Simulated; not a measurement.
Ce, fcc: geometry optimisation

Method: DFT, PBEsol, plane waves (420 eV) with PAW, scalar-relativistic. (PAW data from PBE, frozen cores regenerated.)

k-point mesh 11×11×11, Fermi-Dirac smearing 0.05 eV, starting moments 1.00 μB. Cell and atoms relax.

Starting structure:

```yaml
crystal:
  lattice:
    - [0.0, 2.5806, 2.5806]
    - [2.5806, 0.0, 2.5806]
    - [2.5806, 2.5806, 0.0]
  atoms:
    - { symbol: Ce, position: [0.0, 0.0, 0.0], spin: 1.0 }
hamiltonian:
  xc: pbesol
  pseudopotentials:
    kind: paw
    paw:
      Ce: "pseudopotentials/Ce.paw"
basis:
  ecutwfc: 420
  fft_grid_basis: typed
kpoints:
  mp_grid: { grid: [11, 11, 11], shift: [0, 0, 0] }
magnetization:
  spin_polarized: true
scf:
  occupations: { method: fermi_dirac, width: 0.05 }
relax:
  max_steps: 60
  f_tol: 0.01
  cell: {}
```

What cell does the relaxation end in?

Fm-3m with a = 4.584 Å; 24.08 Å³ per atom against 34.37 at the start (-29.9 %).

How much energy does the relaxation gain?

365.1 meV per atom.

Which magnetic state does it end in?

non-magnetic.

Semilocal functionals give the collapsed, α-like volume of cerium.

With an open f shell the SCF can settle in more than one state.

The PBEsol relaxation behind this took 14 s of wall time on 4 threads (processor not recorded). The program was a development build.
